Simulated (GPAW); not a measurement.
Crystal: Zr.

```
CELL_PARAMETERS angstrom
3.23200 0.00000 0.00000
-1.61600 2.79899 0.00000
0.00000 0.00000 5.14700
ATOMIC_POSITIONS crystal
Zr 0.66667 0.33333 0.75000
Zr 0.33333 0.66667 0.25000
```

```yaml
Program: GPAW 26.7.0
Task: relaxation of cell and atoms
Functional: PBEsol
Dispersion: D4
Potentials_or_basis: PAW data sets generated in the run's folder for this functional
Cutoff: 600 eV
Basis: pw
k_mesh: 8 × 8 × 5
Occupations: fermi-dirac, width 0.05 eV
Spin: no spin polarisation
```

At the start: pressure -4.3 GPa; volume 23.28 Å³/atom.

Where does the relaxation end?

Over 6 steps the energy falls by 14.5 meV/atom and the volume is 22.24 Å³/atom (-4.5 %); space group P6_3/mmc (No. 194, to 0.05 Å).

Step by step:
| step | energy change (eV) | largest force (eV/Å) | pressure (GPa) | volume (Å³) |
| --- | --- | --- | --- | --- |
| 1 | 0.0000 | 0.0000 | -4.26 | 46.56 |
| 2 | -0.0139 | 0.0000 | -3.08 | 45.95 |
| 3 | -0.0277 | 0.0000 | 0.15 | 44.42 |
| 4 | -0.0279 | 0.0000 | 0.06 | 44.46 |
| 5 | -0.0289 | 0.0000 | -0.15 | 44.53 |
| 6 | -0.0290 | 0.0000 | -0.07 | 44.48 |

Final structure:
```cif
data_structure
_symmetry_space_group_name_H-M 'P 1'
_symmetry_Int_Tables_number 1
_cell_length_a 3.1677
_cell_length_b 3.1677
_cell_length_c 5.1191
_cell_angle_alpha 90.000
_cell_angle_beta 90.000
_cell_angle_gamma 120.000
_cell_volume 44.48
loop_
_atom_site_label
_atom_site_type_symbol
_atom_site_fract_x
_atom_site_fract_y
_atom_site_fract_z
_atom_site_occupancy
Zr1 Zr 0.66667 0.33333 0.75000 1
Zr2 Zr 0.33333 0.66667 0.25000 1
```

Caveat: the real-space grid changes only in steps as the cell moves; pairwise dispersion overbinds metals, which lowers pressure and volume.

Cost: the PBEsol+D4 cell relaxation behind this (2 atoms in its input) took 1.7 min on one thread of Arm Neoverse V2. The host was shared with other jobs.
